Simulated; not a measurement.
## Deforming TaRu

```yaml
crystal:
  lattice:
    - [3.05300, 0.00000, 0.00000]
    - [0.00000, 3.05300, 0.00000]
    - [0.00000, 0.00000, 3.38900]
  atoms:
    - { symbol: Ta, position: [0.50000, 0.50000, 0.50000] }
    - { symbol: Ru, position: [0.00000, 0.00000, 0.00000] }
```

Atoms are numbered in the order listed.

The cell is COD entry 1523017, as deposited and not checked against the literature; nothing was relaxed.

Spin polarisation is left out, and whether a magnetic state lies lower isn't shown here.

Spin–orbit coupling is left out, though it moves levels of the heavy atoms by tenths of an eV or more.

These are results of DFT, PBE, PAW with the program's default frozen-core files, scalar-relativistic, not measurements.

The runs use a Γ-centred 11×11×10 k mesh, Fermi–Dirac smearing of 0.05 eV, cutoff 420 eV, no spin polarisation.

The unchanged cell is at 3.35 GPa.

In a metal, stresses and small energies carry noise from the k mesh.

x, y and z are the Cartesian axes of the cell as listed; fractional coordinates follow a strain, and an engineering shear is twice the off-diagonal strain component.

Question: One change gave: energy change +0.8 meV/atom; stress change (xx, yy, zz, yz, xz, xy) 0.02, 0.02, 0.07, 0.00, 0.00, -1.12 GPa, compression positive. Which change was it?
A. z strained by +1 % at fixed volume
B. xy engineering shear strain of +1.5 %
C. atom 2 (Ru) moved by (0.0693, 0.0693, 0.0693) Å

Answer: B. For z strained by +1 % at fixed volume: energy change -0.1 meV/atom; stress change (xx, yy, zz, yz, xz, xy) 0.64, 0.64, -0.96, 0.00, 0.00, 0.00 GPa, compression positive. For atom 2 (Ru) moved by (0.0693, 0.0693, 0.0693) Å: energy change +19.7 meV/atom; stress change (xx, yy, zz, yz, xz, xy) 1.04, 1.04, 1.19, 0.19, 0.19, 0.16 GPa, compression positive; change of the force on Ru2 (-0.383, -0.383, -0.373) eV/Å.

Question: What force constant does this one finite step give for Ru2 along its displacement (all its periodic images move with it)?

Answer: k = −ΔF·u/|u|² = 5.48 eV/Å², so the force pulls the atom back.

Run times: 4 timed runs behind this (inputs of 2 atoms) took 5.7 to 27 s of wall time each, on one thread of Arm Neoverse V1 (where recorded). Launch command of the longest: `dft run input.yaml --threads 1 --pin off --max-ram 2048MiB --backend cpu --events-out ev --progress --plain --runs-dir out`. Some hosts were shared, and the program was a development build.
